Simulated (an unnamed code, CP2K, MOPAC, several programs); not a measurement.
Energy against volume for a 9-atom cell of Cs₂TiF₆ from a published structure, at fixed shape and fractional coordinates, computed by several methods (PBE and r2SCAN, where shown, with plane waves in the unnamed code); the cell shown is that of r2SCAN. With free coordinates or axes held, a curve is too stiff, and on another method's shape its minimum isn't the method's own volume. Space group P-3m1 (No. 164), trigonal; a = 6.205 Å, c = 4.974 Å in the conventional setting, 18.43 Å³ an atom. Cs is surrounded by 12 F at 3.14–3.25 Å; Ti is surrounded by 6 F at 1.88 Å; F is surrounded by 1 Ti at 1.88 Å and 4 Cs at 3.14–3.25 Å. Computed at 0 K without zero-point motion; spin polarisation is off. Energies count from each curve's lowest point; fits are third-order Birch-Murnaghan.

```cif
data_structure
_symmetry_space_group_name_H-M 'P-3m1'
_symmetry_Int_Tables_number 164
_cell_length_a 6.2046
_cell_length_b 6.2046
_cell_length_c 4.9741
_cell_angle_alpha 90.000
_cell_angle_beta 90.000
_cell_angle_gamma 120.000
_cell_volume 165.83
loop_
_atom_site_label
_atom_site_type_symbol
_atom_site_symmetry_multiplicity
_atom_site_Wyckoff_symbol
_atom_site_fract_x
_atom_site_fract_y
_atom_site_fract_z
_atom_site_occupancy
Cs1 Cs 2 d 0.66667 0.33333 0.30029 1
Ti1 Ti 1 a 0.00000 0.00000 0.00000 1
F1 F 6 i 0.14475 0.85525 0.21158 1
```

Question: PBE, on the shape of its own relaxed cell, gives
```csv
V (Å³/atom),E (meV/atom)
18.744,14.41
19.343,3.37
19.941,0.00
20.539,3.05
21.137,11.48
```
What equilibrium volume and bulk modulus follow?

Answer: V₀ = 19.94 Å³ an atom and B₀ = 57 GPa.

PM7 (MOPAC), on the shape of the cell shown, as a cluster of 72 atoms at the zone centre:

| V (Å³/atom) | E (meV/atom) |
| --- | --- |
| 16.215 | 65.15 |
| 17.320 | 12.08 |
| 18.426 | 0.00 |
| 19.532 | 17.97 |
| 20.637 | 57.47 |

V₀ = 18.26 Å³ an atom and B₀ = 74 GPa.

Question: r2SCAN, on the shape of its own relaxed cell, gives
```
V (Å³/atom)  E (meV/atom)
     17.320         16.56
     17.873          3.96
     18.426          0.00
     18.979          3.33
     19.532         12.82
```
What equilibrium volume and bulk modulus follow?

Answer: V₀ = 18.43 Å³ an atom and B₀ = 70 GPa.

Question: PBE/SZV (CP2K), on the shape of the cell shown, gives

| V (Å³/atom) | E (meV/atom) |
| --- | --- |
| 16.215 | 190.13 |
| 17.320 | 82.43 |
| 18.426 | 23.14 |
| 19.532 | 0.00 |
| 20.637 | 2.96 |

What equilibrium volume and bulk modulus follow?

Answer: V₀ = 19.92 Å³ an atom and B₀ = 62 GPa.

Question: PBE/DZVP (CP2K), on the shape of the cell shown, gives
```
V (Å³/atom)  E (meV/atom)
     16.215        116.97
     17.320         39.73
     18.426          4.33
     19.532          0.00
     20.637         18.12
```
What equilibrium volume and bulk modulus follow?

Answer: V₀ = 19.16 Å³ an atom and B₀ = 63 GPa.

Wall times, where recorded: PBE single point in the unnamed code (5 runs, 9 atoms), 5.4 to 6.1 s each on 2 threads; r2SCAN single point in the unnamed code (5 runs, 9 atoms), 12 to 15 s each on 2 threads. They ran on Arm Neoverse V1. Each time covers all that its run computed. The hosts were shared, so the times are rough. The unnamed code was a development build.
